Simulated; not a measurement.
Relax this structure to zero stress and force, keeping its symmetry:

```xyz
8
Lattice="-4.2390 4.2390 3.5928 4.2390 -4.2390 3.5928 4.2390 4.2390 -3.5928" Properties=species:S:1:pos:R:3 pbc="T T T"
Tl    0.0000    0.0000    1.7964
Tl    0.0000    0.0000    5.3891
In    0.0000    4.2390    1.7964
In    4.2390    0.0000    1.7964
Te    1.5260    5.7650    0.0000
Te    2.7130    1.5260    0.0000
Te    2.7130   -1.5260    3.5928
Te    1.5260    2.7130    3.5927
```

Method: DFT PBEsol, scalar-relativistic, plane waves, PAW.

Cutoff 420 eV; k points 8×8×8 on the computed 8-atom cell (Γ-centred); Gaussian smearing, width 0.02 eV; no spin polarisation.

Task: What does it relax to?

Result: The volume falls by 0.79 Å³/atom to 31.49 Å³/atom, and the energy falls by 3.4 meV/atom. Final structure:
```
Tl In Te
1.0
    -4.20293    4.20293    3.56511
     4.20293   -4.20293    3.56511
     4.20293    4.20293   -3.56511
Tl In Te
2 2 4
Direct
  0.25000 0.25000 0.00000
  0.75000 0.75000 0.00000
  0.75000 0.25000 0.50000
  0.25000 0.75000 0.50000
  0.68456 0.18456 0.86911
  0.18456 0.31544 0.50000
  0.31544 0.81544 0.13089
  0.81544 0.68456 0.50000
```

Course of the relaxation (steps run on the plane waves of an earlier cell, and the basis is chosen afresh near the end, so energy and pressure can step there; trial steps that raised the energy were taken back; energies are free energies):

```tsv
step	E − E_final (meV/atom)	largest force component (eV/Å)	P (GPa)	V (Å³/atom)
1	3.4	0.162	-0.09	32.28
2	0.5	0.082	-0.32	31.58
3	-0.1	0.006	-0.06	31.54
4	-0.2	0.001	0.00	31.49
5	0.0	0.001	0.00	31.49
```

Spin–orbit coupling is left out, which can shift energies with elements as heavy as these.

Cost: 1 run of about 5.3 core-minutes, on Arm Neoverse V2 (shared hosts).